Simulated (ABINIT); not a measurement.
**NiO in ABINIT: the effect of functional**

The system is NiO.

```
Ni O
1.0
     0.00000    2.08590    2.08590
     2.08590    0.00000    2.08590
     2.08590    2.08590    0.00000
Ni O
1 1
Direct
  0.00000 0.00000 0.00000
  0.50000 0.50000 0.50000
```

Alike in all runs:

| Quantity | Value |
| --- | --- |
| Program | ABINIT 10.8.3 (patched build) |
| Task | band structure |
| Potentials or basis | JTH PAW PBE v2.0 |
| Cutoff | 1333 eV |
| k mesh | 9 × 9 × 9 |
| Occupations | fermi-dirac, width 0.05 eV |
| Spin | collinear spin, ferromagnetic start |
| Starting moments | [1.0, 0.0] μB |

| functional | pressure (GPa) |
| --- | --- |
| AM05 | -11.4 |
| revPBE | 2.5 |
| PW91 | ? |
| WC | -11.4 |

Task: What does the run with functional PW91 give?

Result: Pressure -2.7 GPa.

Caveats: small starting moments can end in a higher magnetic state in this program; the PAW data sets were made with another functional, which shifts forces and pressure a little; a cell with one magnetic atom can't hold antiferromagnetic order, which such compounds often take (some runs).

Runs at the PBE level aren't shown here.

Wall-clock times with 2 atoms in the input: AM05 band structure, 5.2 min; revPBE band structure, 5.3 min; PW91 band structure, 5.5 min; WC band structure, 6.8 min. They ran on one thread of Arm Neoverse V1. Launch command: `abinit run.abi > log 2>&1`. This isn't a like-for-like benchmark. The hosts were shared, so the times are rough.
